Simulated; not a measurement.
Runs of the program on BaSi2. It takes space group P-3m1 (No. 164, trigonal). The conventional cell has a = 4.062 Å, b = 4.062 Å, c = 5.409 Å, α = 90.00°, β = 90.00°, γ = 120.00°. Ba (site symmetry -3m) is surrounded by 6 Si at 3.33 Å. Si (site symmetry 3m) has 3 Si at 2.45 Å as nearest neighbours. The cell is a database's computed one.

```csv
task,level,cell,k mesh,gap on the mesh (eV),pressure (GPa),relaxed volume (Å³/atom)
relaxation of cell and atoms,BLYP+D4,relaxed,8 × 8 × 5,-,0.0,25.74
relaxation of cell and atoms,revPBE+D4,relaxed,8 × 8 × 5,-,0.0,(a)
relaxation of cell and atoms,BLYP+D3(BJ),relaxed,8 × 8 × 5,-,0.0,24.95
relaxation of cell and atoms,revPBE+D3(BJ),relaxed,8 × 8 × 5,none,0.0,24.35
phonons,LDA,as given,6 × 6 × 4,none,-,-
```

Alike in all rows: potentials or basis built-in PAW; no spin polarisation; cutoff (eV) 420; smearing fermi-dirac 0.05 eV.

Fill in the values left out.

(a) 24.83.

Caveats: the PAW data sets come from PBE, with cores solved anew for the run's functional, which leaves a small shift of forces and pressure; the plane-wave basis is chosen anew once the cell has moved, so the energies of steps on either side of that aren't comparable (some runs); pairwise dispersion overbinds metals, which lowers pressure and volume (some runs).

A k mesh can miss the band edges, and the runs leave out spin-orbit coupling on Ba.

A gap of «none» marks a metal or a gap under the smearing width.

Runs at the PBE level aren't shown here.

Wall time of the runs: revPBE+D4 cell relaxation (3 atoms), 13 s; BLYP+D4 cell relaxation (3 atoms), 13 s; BLYP+D3(BJ) cell relaxation (3 atoms), 14 s; revPBE+D3(BJ) cell relaxation (3 atoms), 16 s; LDA phonon run, 20 s. They ran on 2 threads of Arm Neoverse N1. Each time covers all that its run computed. The hosts were shared, and the program was a development build.
